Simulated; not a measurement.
An input for the program (LaSe):

File input.yaml:

```yaml
crystal:
  lattice:
    - [0.0, 3.03, 3.03]
    - [3.03, 0.0, 3.03]
    - [3.03, 3.03, 0.0]
  atoms:
    - { symbol: La, position: [0.026961, -0.030805, -0.028381] }
    - { symbol: Se, position: [0.497902, 0.51737, 0.496367] }
kpoints:
  mp_grid: { grid: [8, 8, 8] }
scf:
  occupations: { method: fixed }
  mixing: { algorithm: broyden, beta: 1.0, ndim: 1, preconditioner: none }
  max_iter: 50
hamiltonian:
  xc: pbe
  dispersion: d4
  pseudopotentials: { kind: all_electron, lapw: { basis_error: 0.002 } }
output:
  forces: true
  stress: true
  eigenvalues: true
  xc_energy_on_converged_density: [rpbe, pbesol, blyp]
```

Potentials or basis: all-electron LAPW, scalar-relativistic.

Run with:

```bash
$ dft run input.yaml --threads 2 --pin off --max-ram 5120MiB --backend cpu --events-out ev --progress --plain --runs-dir out
```

Problem. How does this run end?

Solution. The run stopped without a result. It printed:

Output:

```text
Error: inconsistent input (scf.occupations.method, magnetization): a σ = 0 step fill (method: fixed, or a smearing width below the step floor) cannot realise an odd electron count (53) without a locked total moment — the per-k integer fill puts the same N_el/2 bands in each spin channel; set magnetization.spin_polarized: true with magnetization.spin_locking.lock_magnetization: hard and an odd magnetization.initial_magnetization (the unpaired electron then fills one channel), or use a smearing method with a finite width, such as fermi_dirac
```

Run time: a run of the PBE+D4 single point behind this (2 atoms in its input) lasted 0.71 s of wall time on 2 threads of Arm Neoverse V1, with a peak memory of 0.062 GiB. The host was shared, so the time is rough. The program was a development build.
